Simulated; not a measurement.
**Calculated ¹⁷O NMR of the central transition for KSbO3**

Cell: a Materials Project structure (computed, not necessarily an observed phase), taken as it stands.

```cif
data_KSbO3
_symmetry_space_group_name_H-M 'Fd-3m:1'
_symmetry_Int_Tables_number 227
_cell_length_a 10.6287
_cell_length_b 10.6287
_cell_length_c 10.6287
_cell_angle_alpha 90.000
_cell_angle_beta 90.000
_cell_angle_gamma 90.000
loop_
_atom_site_label
_atom_site_type_symbol
_atom_site_symmetry_multiplicity
_atom_site_Wyckoff_symbol
_atom_site_fract_x
_atom_site_fract_y
_atom_site_fract_z
K K 16 c 0.3750 0.6250 0.8750
Sb Sb 16 d 0.3750 0.1250 0.8750
O O 48 f 0.2500 0.2500 0.9458
```

One atom of each set is listed; the run and its k-mesh use a cell of 20 atoms with edges of 7.52, 7.52, 7.52 Å.

Level of theory: DFT, PBE, plane waves and PAW, scalar-relativistic, 420 eV cutoff, Γ-centred 4×4×4 k-points, Fermi–Dirac smearing 0.02 eV.

¹⁷O has I = 5/2 and Q = -25.58 mb (Pyykkö 2018); at 18.8 T its Larmor frequency is ν₀ = 108.6 MHz. Only the quadrupole interaction is simulated: positions count from each site's isotropic chemical shift, and J coupling is left out, as are shift anisotropy and dipolar coupling, which fast spinning averages.

Simulated pattern of one O site (fast magic-angle spinning, Gaussian broadening 0.3 kHz):

```
offset (kHz)  height
      -9.144       0
      -8.739       5
      -8.334       9
      -7.929       9
      -7.524       9
      -7.118      13
      -6.713      27
      -6.308      32
      -5.903      35
      -5.498      41
      -5.093      59
      -4.687     100
      -4.282      76
      -3.877      69
      -3.472      70
      -3.067      81
      -2.661      94
      -2.256      70
      -1.851      58
      -1.446      51
      -1.041      46
      -0.635      42
      -0.230      15
       0.175       0
```

Task: Which |C_Q| and η does the pattern imply?

Result: The pattern spans 8.46 kHz before broadening and its centre of gravity is at -3.65 kHz, which fixes P_Q; the places of the horns and steps fix η. That gives P_Q = 8.12 MHz, |C_Q| = 7.80 MHz and η = 0.51. The sign of C_Q can't be read from the pattern.

At O V_zz runs parallel to the line that joins its two neighbours (within 1°).

Without spin–orbit coupling (the program notes it for Sb) the gradients can shift by some per cent, and by up to a factor of two, as the program warns.

The run took 25 s of wall time (25 s of CPU time) and 0.78 GiB at its peak, on 1 thread of Intel Xeon Platinum 8375C CPU @ 2.90GHz (Ice Lake) (x86_64; 16 cores open to the job, memory cap 2.5 GiB, no GPU), a shared host with a load of 0.6 a core.
